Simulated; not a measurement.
## One structure, 3 elements: SiSe2, GeSe2, SnSe2

Plane-wave DFT with scalar-relativistic PAW potentials, cutoff 420 eV, Γ-centred meshes chosen by cell and gap, Gaussian smearing with energies taken to zero width. Every cell was relaxed (cell and atoms) in a run of its own, within the symmetry of its start. Functional: PBEsol.

All members share space group P-3m1 and the same sites; only the element on one set of sites changes (Si, Ge, Sn). Members needn't be the stable form of their composition. Energies over the elements, where given, are against the elements' standard states in the same functional (H₂, N₂, O₂ and halogens uncorrected, Hg as a solid). The first member:

Space group P-3m1 (No. 164). a = 3.465 Å, b = 3.465 Å, c = 6.266 Å, α = 90.00°, β = 90.00°, γ = 120.00°
```tsv
atom	site	symmetry	x	y	z
Si	1a	-3m.	0.0000	0.0000	0.0000
Se	2d	3m.	0.6667	0.3333	0.7716
```

```tsv
compound	V (Å³/atom)	a (Å)	c (Å)	gap on mesh (eV)	energy over elements (eV/atom)
SiSe2	21.72	3.465	6.266	0.34	-0.380
SnSe2	25.89	3.817	6.155	0.60	-0.342
```

Predict the member with Ge.

V (Å³/atom) 22.62, a (Å) 3.575, c (Å) 6.130, gap on mesh (eV) 0.00, energy over elements (eV/atom) -0.155. Interpolating linearly in period between Si and Sn would give 23.81 Å³/atom (5.3 % too large), with -0.361 eV/atom over the elements. Over the whole series the volume grows at each step down the group; a gap opens only for Si, Sn (gaps under about 0.1 eV aren't resolved; a zero can be real, or an error of the semilocal functional, which closes small gaps); binding against the elements is strongest for Si.

Each cell of GeSe2, SiSe2, SnSe2 holds layers, and where no dispersion correction was added their binding is poorly described.

Cost: 7 timed runs behind this (inputs of 2 to 3 atoms) needed 0.85 s to 1.9 min of wall time each (median 24 s), on 1 to 4 threads of various Arm Neoverse and Intel Xeon processors (where recorded). Launch command of the longest: `dft run input.yaml --threads 1 --pin off --max-ram 2560MiB --backend cpu --events-out ev --progress --plain --runs-dir out`. Some hosts were shared, so the times are rough. The program was a development build.
